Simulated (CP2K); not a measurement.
Crystal: Ta2O5.

```
Ta O
1.0
     3.67700    0.00000    0.00000
     0.00000    3.89700    0.00000
     0.00000    0.00000    6.21700
Ta O
2 5
Direct
  0.00000 0.00000 0.00000
  0.50000 0.00000 0.50000
  0.00000 0.50000 0.00000
  0.50000 0.00000 0.00000
  0.50000 0.50000 0.50000
  0.00000 0.00000 0.68100
  0.00000 0.00000 0.31900
```

Base run:

* Program: CP2K 2026.2
* Functional: PBE
* Dispersion: rVV10
* Potentials or basis: POTENTIAL_UZH Ta GTH-PBE-q13, O GTH-PBE-q6; DZVP-MOLOPT-PBE-GTH basis
* Density cutoff: 8163 eV
* k mesh: 6 × 5 × 4
* Occupations: fermi-dirac, width 0.05 eV
* Spin: no spin polarisation

Its results: band gap on the k mesh 0.24 eV, indirect (least direct gap 0.42 eV); pressure 2.5 GPa; largest force 0.711 eV/Å.

Question: The run is repeated on the same cell with these changes: dispersion from rVV10 to D4. What comes out?

Answer: Band gap on the k mesh 0.24 eV, indirect (least direct gap 0.43 eV); pressure 1.3 GPa; largest force 0.691 eV/Å.

Caveats: spin-orbit coupling is left out, which moves the levels of the heavy elements; an odd mesh through Γ misses points on the zone boundary, where band edges often lie; the basis of atomic orbitals isn't converged, which shifts pressures, moduli and gaps.

Run times: of two timed runs behind this (inputs of 7 atoms), the shorter took 84 s of wall time and the longer 90 s, on one thread of Arm Neoverse V1. Of these: PBE+D4 single point, 84 s. Launch command: `OMP_NUM_THREADS=1 cp2k.psmp -i ta2o5_scf.inp -o ta2o5_scf.out`. The hosts were shared with other jobs.
